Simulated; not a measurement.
The system is Si.

```xyz
4
Lattice="3.8313 0.0000 0.0000 -1.9157 3.3180 0.0000 0.0000 0.0000 6.3326" Properties=species:S:1:pos:R:3 pbc="T T T"
Si    1.9157    1.1060    5.9336
Si    0.0000    2.2120    2.7673
Si    1.9157    1.1060    3.5653
Si    0.0000    2.2120    0.3990
```

This isn't the form of Si at room conditions, which is diamond.

| Quantity | Value |
| --- | --- |
| Program | unnamed code |
| Task | relaxation of cell and atoms |
| Functional | PBE exchange only |
| Potentials or basis | all-electron LAPW, scalar-relativistic |
| Basis error allowed | 0.001 eV/atom |
| k mesh | 8 × 8 × 4 |
| Occupations | fermi-dirac, width 0.025 eV |
| Spin | collinear spin, antiferromagnetic start, moments held on the sites |
| Starting moments | [0.5, -0.5, 0.5, -0.5] μB |

At the start: volume 20.13 Å³/atom.

Q: How do energy, volume and symmetry change on relaxing?

A: Over 6 steps the energy falls by 115.6 meV/atom and the volume is 23.53 Å³/atom (+16.9 %); space group P6_3/mmc (No. 194, to 0.05 Å); moment 0.00 μB per cell.

Step by step:
| step | energy change (eV) | largest force (eV/Å) | volume (Å³) |
| --- | --- | --- | --- |
| 1 | 0.0000 | 0.3055 | 80.50 |
| 2 | -0.4124 | 0.0404 | 89.21 |
| 3 | -0.4583 | 0.1082 | 93.04 |
| 4 | -0.4629 | 0.0092 | 94.12 |
| 5 | -0.4629 | 0.0024 | 94.12 |
| 6 | -0.4624 | 0.0052 | 94.12 |

Final structure:
```
Si
1.0
     4.03724    0.00000    0.00000
    -2.01862    3.49636    0.00000
     0.00000    0.00000    6.66752
Si
4
Direct
  0.66667 0.33333 0.93507
  0.33333 0.66667 0.43507
  0.66667 0.33333 0.56493
  0.33333 0.66667 0.06493
```

Caveat: the volume moved by over 15 %; the SCF stop doesn't bound the stress; each atom's moment is held at its typed value, so this isn't a free magnetic state.

Time and hardware: the run behind this (4 atoms in its input) took 7.2 min of wall time on 2 threads of Intel Xeon at 2.5 GHz (Skylake/Cascade Lake), with a peak memory of 0.46 GiB. The command was `dft run input.yaml --threads 2 --pin off --max-ram 6144MiB --backend cpu --events-out ev --progress --plain --runs-dir out`. The host was shared, and the program was a development build.
